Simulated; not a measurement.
# YAlGe (Cmcm)

The calculation used an electronic-structure code, DFT PBEsol, scalar-relativistic, plane waves, PAW.

Plane waves to 420 eV, a k mesh through Γ of 10×10×6 on the computed 6-atom cell and Gaussian smearing (0.10 eV); no spin polarisation.

The structure is relaxed at this level of theory with its symmetry kept. Whether it is the stable form of this composition wasn't checked.

```xyz
6
Lattice="2.0118 -5.1604 0.0000 2.0118 5.1604 0.0000 0.0000 0.0000 5.7258" Properties=species:S:1:pos:R:3 pbc="T T T"
Y     2.0118   -1.9698    4.2943
Y     2.0118    1.9698    1.4314
Al    0.0000    0.0000    2.8629
Al    0.0000    0.0000    0.0000
Ge    2.0118    1.0840    4.2943
Ge    2.0118   -1.0840    1.4314
```

| Property | Result |
| --- | --- |
| Space group | Cmcm (No. 63) |
| Volume per atom | 19.81 Å³ |
| Formation energy from the elements' standard states (uncorrected) | -0.727 eV/atom |
| Kohn–Sham band gap | none (metal) |
| Density of states at the Fermi level | 1.58 states/eV per cell |
| Löwdin character within 0.5 eV of the Fermi level | Y 4d 48 %, Ge 4p 28 %, Al 3p 11 % |
| Bulk modulus | 88 GPa |
| Its pressure derivative | 4.3 |
| Bader charges (e) | Y (2 in the cell) 1.40, Al (2 in the cell) 0.53, Ge (2 in the cell) -1.92 |

Cost: 9 runs of about 20 core-minutes in all, on Arm Neoverse V1 (shared hosts).